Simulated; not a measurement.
Formation energy of PbAu2

Computed with an electronic-structure code (plane waves, PAW, 420 eV cutoff): PBE, scalar-relativistic, no spin polarisation, 6×6×6 k-mesh, Gaussian smearing of 0.05 eV; PAW files: the program's generated set soft_2.

The chain of runs began from a cell as deposited in COD, expanded in volume.

Symmetry: Fd-3m, No. 227, cubic system. Conventional cell: a = 8.111 Å, b = 8.111 Å, c = 8.111 Å, α = 90.00°, β = 90.00°, γ = 90.00°. Pb (site symmetry -43m) has 12 Au at 3.36 Å and 4 Pb at 3.51 Å as nearest neighbours. Around Au (site symmetry -3m) lie 6 Au at 2.87 Å. (Neighbours are counted to 15 % beyond the shortest distance.)

The elements were computed in their standard states with the same datasets, cutoff and functional. Absolute energies hang on the potentials; compare differences alone.

Energy of the relaxed cell (6 atoms, smearing extrapolated to zero): -76410.605 eV. Elements, in eV/atom: Pb -11906.418, Au -13149.329.

What is the formation energy?

[-76410.605 − (2 × -11906.418 + 4 × -13149.329)] / 6 = -0.08 eV/atom, or -7 kJ per mole of atoms.

The value is for 0 K, without zero-point energy. A negative value shows stability against the elements alone, not against other compounds or structures.

No spin–orbit coupling, a notable omission for heavy elements.

Timing: the PBE single point behind this (6 atoms in its input) took 19 s of wall time on 4 threads of Arm Neoverse V2, with a peak memory of 0.83 GiB. Command: `dft run input.yaml --threads 4 --pin off --max-ram 7168MiB --backend cpu --events-out ev --progress --plain --runs-dir out`. The host was shared, and the program was a development build.
